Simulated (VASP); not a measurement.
Write the native input for VASP 6.6.1 that does the following.

```
Task                   : single point
Functional             : PBE
Potentials or basis    : VASP PAW PBE potentials, release 64 (Ni, H)
Cutoff                 : 520 eV
k mesh                 : 20 × 20 × 20
Occupations            : gaussian, width 0.1 eV
Spin                   : no spin polarisation
Dipole correction      : no
Further INCAR settings : ALGO = Normal; EDIFF = 1e-06; NBANDS = 12
```

The structure of NiH lies in POSCAR:

```
NiH
1.0
    0.0000000000      1.8609933621      1.8609933621
    1.8609933621      0.0000000000      1.8609933621
    1.8609933621      1.8609933621      0.0000000000
Ni H
1 1
Direct
    0.0000000000      0.0000000000      0.0000000000
    0.5000000000      0.5000000000      0.5000000000
```

The cell comes from a database or a generator and needn't be the stable form of this composition.

These files were run (other wordings do the same):

INCAR

```
SYSTEM = NiH
  PREC = Accurate
  ENCUT = 520
  EDIFF = 1E-6
  ISMEAR = 0
  SIGMA = 0.1
  LREAL = .FALSE.
  LASPH = .TRUE.
  NELM = 100
  ALGO = Normal
  ISIF = 2
  LWAVE = .FALSE.
  LCHARG = .FALSE.
  GGA = PE
  NBANDS = 12
```

KPOINTS

```
regular mesh
0
G
  20 20 20
  0 0 0
```

Potentials or basis: VASP PAW PBE potentials, release 64 (Ni, H).

Run with:

```bash
$ cat potpaw_PBE.64/Ni/POTCAR potpaw_PBE.64/H/POTCAR > POTCAR
$ mpirun -np 1 vasp_std > vasp.out
```

Results of the run:

The pressure is 0.0 GPa. The band gap on the k mesh is none (metal or under the smearing width).

Run time: 23 s on 1 thread of Intel(R) Xeon(R) Platinum 8488C (Sapphire Rapids) (shared host), peak memory 0.16 GiB.
